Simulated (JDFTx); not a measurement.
The system is CsH.

```
Cs H
1.0
     0.00000    3.18800    3.18800
     3.18800    0.00000    3.18800
     3.18800    3.18800    0.00000
Cs H
1 1
Direct
  0.00000 0.00000 0.00000
  0.50000 0.50000 0.50000
```

```yaml
Program: JDFTx 1.7.0 (patched build)
Task: single point
Functional: PBE
Potentials_or_basis: PseudoDojo-SR-PBE-0.5-standard
Cutoff: 980 eV
Density_cutoff: 7837 eV
k_mesh: 7 × 7 × 7
Occupations: fermi-dirac, width 0.05 eV
Spin: no spin polarisation
```

On this cell: pressure 0.2 GPa; largest force zero by symmetry; band gap on the k mesh 2.58 eV, direct.

The same run follows on a disturbed copy (atoms moved at random, drawn with an rms of 0.05 Å):

```
Cs H
1.0
     0.00000    3.18800    3.18800
     3.18800    0.00000    3.18800
     3.18800    3.18800    0.00000
Cs H
1 1
Direct
  0.00209 0.00962 0.00221
  0.50240 0.49244 0.50701
```

What does the disturbed cell give?

The energy moves by +0.6 meV/atom; pressure 0.3 GPa; largest force 0.035 eV/Å; band gap on the k mesh 2.58 eV, direct.

Forces on the atoms (eV/Å):
```
Cs  -0.020  0.008 -0.027
H    0.020 -0.008  0.027
```

Caveats: the empty levels aren't tightly converged; spin-orbit coupling is left out, which moves the levels of the heavy elements; an odd mesh through Γ misses points on the zone boundary, where band edges often lie.

Cost: of two timed runs behind this (PBE single point; inputs of 2 atoms), the shorter needed 1.9 min of wall time and the longer 16 min, on one thread of Arm Neoverse V1. Launch command: `jdftx -c 1 -i CsH.in -o CsH.out`. The hosts were shared, so the times are rough.
